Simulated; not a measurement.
Relaxed bulk C:

Space group Fmmm (No. 69). a = 2.459 Å, b = 4.259 Å, c = 7.383 Å, α = 90.00°, β = 90.00°, γ = 90.00°
```tsv
atom	site	symmetry	x	y	z
C	8h	m2m	0.5000	0.6667	0.0000
```

Miller indices refer to the conventional cell of Fmmm (No. 69), a = 2.459 Å, b = 4.259 Å, c = 7.383 Å, α = 90.00°, β = 90.00°, γ = 90.00°. The bulk's gap is 0.00 eV.

The (021) slab of 22 planes, 10.6 Å thick with 15 Å of vacuum as cut; outer planes C (top) and C (bottom).

The calculation used an electronic-structure code, DFT PBEsol, scalar-relativistic, plane waves, PAW. Cutoff 420 eV; k points 11×4×1 on the computed 22-atom cell (Γ-centred); Gaussian smearing, width 0.05 eV; no spin polarisation. The cell repeats along c with a dipole correction in the vacuum.

The slab's middle planes relax by over 3 % too, so it holds no bulk-like region. On relaxing, some neighbouring planes pass each other, so their spacing turns negative.

With the atoms at the bulk's places:

```json
{"Surface energy (mean of both faces)": "7.14 J/m²", "Gap of the slab on the mesh": "none (metal or semimetal)", "Work function": "7.11 eV"}
```

(1) What changes when all atoms relax within this surface cell and its symmetry?

The gap is read on a mesh, which can miss the band edges, so it can be too wide. The smearing is narrow for a metal on this mesh. Gaps are read on the k points sampled, so a band crossing between them can be missed.

Answers

(1) The energy falls by 3.736 J/m² a face, and the largest move is 2.94 Å.

```
Surface energy (mean of both faces) : 3.41 J/m²
Gap of the slab on the mesh         : 0.55 eV
```

```tsv
plane (bottom to top)	atoms	spacing to next, bulk (Å)	relaxed (Å)	change (%)
1	C	0.341	0.706	+106.8
2	C	0.682	0.506	-25.7
3	C	0.341	-0.186	-154.4
4	C	0.682	0.624	-8.5
5	C	0.341	0.818	+139.7
6	C	0.682	0.682	+0.1
7	C	0.341	-0.123	-136.2
8	C	0.682	0.709	+4.1
9	C	0.341	0.812	+137.8
10	C	0.682	0.710	+4.1
11	C	0.341	-0.103	-130.2
12	C	0.682	0.710	+4.1
13	C	0.341	0.812	+137.8
14	C	0.682	0.709	+4.1
15	C	0.341	-0.123	-136.2
16	C	0.682	0.682	+0.1
17	C	0.341	0.818	+139.7
18	C	0.682	0.624	-8.5
19	C	0.341	-0.186	-154.4
20	C	0.682	0.506	-25.7
21	C	0.341	0.706	+106.8
22	C
```

The reference crystal is a form of C, which isn't its usual structure.

Wall-clock times, where recorded: PBEsol cell relaxation (2 atoms), 7.2 s on one thread; PBEsol single point (2 runs, 2 to 22 atoms), 4.8 to 38 s each on 1 to 2 threads; PBEsol relaxation (22 atoms), 14 min on 2 threads. They ran on Intel Xeon 6975P-C (Granite Rapids) or Intel Xeon Platinum 8488C (Sapphire Rapids). Launch command of the longest: `dft run input.yaml --threads 2 --pin off --max-ram 5120MiB --backend cpu --events-out ev --progress --plain --runs-dir out`. This isn't a like-for-like benchmark. The hosts were shared, so the times are rough. The program was a development build.
